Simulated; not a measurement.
Write the native input for the program that does the following.

| Quantity | Value |
| --- | --- |
| Task | relaxation of cell and atoms |
| Functional | PBEsol |
| Dispersion | D4 |
| Potentials or basis | built-in PAW |
| Cutoff | 420 eV (not typed: the program's choice for these potentials) |
| k mesh | 8 × 7 × 4 |
| Occupations | fermi-dirac, width 0.05 eV |
| Spin | no spin polarisation |

The system is Ta2O5.

```
CELL_PARAMETERS angstrom
3.40078 0.00000 0.00000
-0.00806 3.86025 0.00000
-0.69986 -0.10829 8.18171
ATOMIC_POSITIONS crystal
Ta 0.51129 0.99623 0.53826
Ta 0.90726 0.00856 0.98015
O 0.58029 0.00034 0.77399
O 0.98289 0.98619 0.43012
O 0.47247 0.00858 0.10143
O 0.49368 0.49348 0.54791
O 0.99212 0.50661 0.95813
```

The cell comes from a database or a generator and needn't be the stable form of this composition.

These files were run (other wordings do the same):

input.yaml

```yaml
crystal:
  lattice:
    - [3.4007806779, 0.0, 0.0]
    - [-0.0080609508, 3.8602487442, 0.0]
    - [-0.6998625593, -0.108290223, 8.1817118196]
  atoms:
    - { symbol: Ta, position: [0.511287, 0.996231, 0.538261] }
    - { symbol: Ta, position: [0.907262, 0.008562, 0.980151] }
    - { symbol: O, position: [0.580289, 0.000344, 0.773994] }
    - { symbol: O, position: [0.982889, 0.986187, 0.430121] }
    - { symbol: O, position: [0.472474, 0.00858, 0.101431] }
    - { symbol: O, position: [0.493677, 0.493482, 0.54791] }
    - { symbol: O, position: [0.992122, 0.506614, 0.958132] }
hamiltonian:
  xc: pbesol
  pseudopotentials: { kind: paw }
  dispersion: d4
kpoints:
  mp_grid: { grid: [8, 7, 4] }
scf:
  occupations: { method: fermi_dirac, width: 0.05 }
output:
  forces: true
  stress: true
  eigenvalues: true
  write_density: true
  write_potential: true
  elf: true
  volumetric_format: npy
relax:
  f_tol: 0.01
  max_steps: 40
  cell: { stress_tol: 0.05 }
```

Potentials or basis: built-in PAW.

The run is started by

```bash
$ dft run input.yaml --threads 4 --pin off --max-ram 11264MiB --backend cpu --events-out ev --progress --plain --runs-dir out
```

It gave:

```yaml
Relaxed_volume: 13.70 Å³/atom
Relaxed_cell: a = 3.832 Å, b = 3.854 Å, c = 6.764 Å, α = 90.01°, β = 106.24°, γ = 90.00°
Space_group_after_relaxing_to_0.05_Å: Cmmm (No. 65)
Energy_gained_by_relaxing: 175.8 meV/atom
Ionic_steps: 22
Pressure_after_relaxing: 0.0 GPa
Band_gap_on_the_k_mesh: 2.22 eV, indirect (least direct gap 2.79 eV)
```

Caveat: odd divisions of the mesh miss points on the zone boundary, where band edges often lie, so the gap on the mesh can be too wide; the plane-wave basis is chosen anew once the cell has moved, so the energies of steps on either side of that aren't comparable; the pressure holds a Pulay correction of +0.7 GPa for the finite cutoff; spin-orbit coupling is left out, which moves the levels of the heavy elements; the PAW data sets come from PBE, with cores solved anew for the run's functional, which leaves a small shift of forces and pressure.

It took 5.4 min on 4 threads of Arm Neoverse V1, on a shared host, peak memory 0.66 GiB.
